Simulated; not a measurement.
Wanted: the native input for a run.

* Task: single point
* Functional: PBEsol
* Potentials or basis: built-in PAW
* Cutoff: 420 eV (not typed: the program's choice for these potentials)
* k mesh: 10 × 10 × 10
* Occupations: fermi-dirac, width 0.05 eV
* Spin: collinear spin, ferromagnetic start
* Starting moments: [0.3, 2.0] μB
* Fixed moment: 2.3 μB

The system is MnIr.

```xyz
2
Lattice="1.3246 0.7648 4.2399 -1.3246 0.7648 4.2399 0.0000 -1.5295 4.2399" Properties=species:S:1:pos:R:3 pbc="T T T"
Ir    0.0000    0.0000    0.0000
Mn    0.0000    0.0000    6.3598
```

The cell comes from a database or a generator and needn't be the stable form of this composition.

These files were run (other wordings do the same):

input.yaml

```yaml
crystal:
  lattice:
    - [1.3245967099, 0.764756267, 4.2398614195]
    - [-1.3245967099, 0.764756267, 4.2398614195]
    - [0.0, -1.5295125341, 4.2398614195]
  atoms:
    - { symbol: Ir, position: [0.0, 0.0, 0.0], spin: 0.3 }
    - { symbol: Mn, position: [0.5, 0.5, 0.5], spin: 2.0 }
hamiltonian:
  xc: pbesol
  pseudopotentials: { kind: paw }
magnetization:
  spin_polarized: true
  initial_magnetization: 2.3
  spin_locking: { lock_magnetization: hard }
kpoints:
  mp_grid: { grid: [10, 10, 10] }
scf:
  occupations: { method: fermi_dirac, width: 0.05 }
  lower_state_search: "off"
output:
  forces: true
  stress: true
  eigenvalues: true
```

Potentials or basis: built-in PAW.

Run with:

```console
$ dft run input.yaml --threads 2 --pin off --max-ram 5632MiB --backend cpu --events-out ev --progress --plain --runs-dir out
```

Results of the run:

```
Pressure        : 1.0 GPa
Net moment      : 2.30 μB per cell
Absolute moment : 2.36 μB per cell
Site moments    : Ir +0.08; Mn +2.15 μB
```

Caveat: the total moment is fixed, so each spin has its own Fermi level; the PAW data sets come from PBE, with cores solved anew for the run's functional, which leaves a small shift of forces and pressure; the thresholds are loose for stress.

Wall time 9.7 s on 2 threads of Intel(R) Xeon(R) Processor @ 2.50GHz (Skylake/Cascade Lake), on a shared host, peak memory 0.41 GiB.
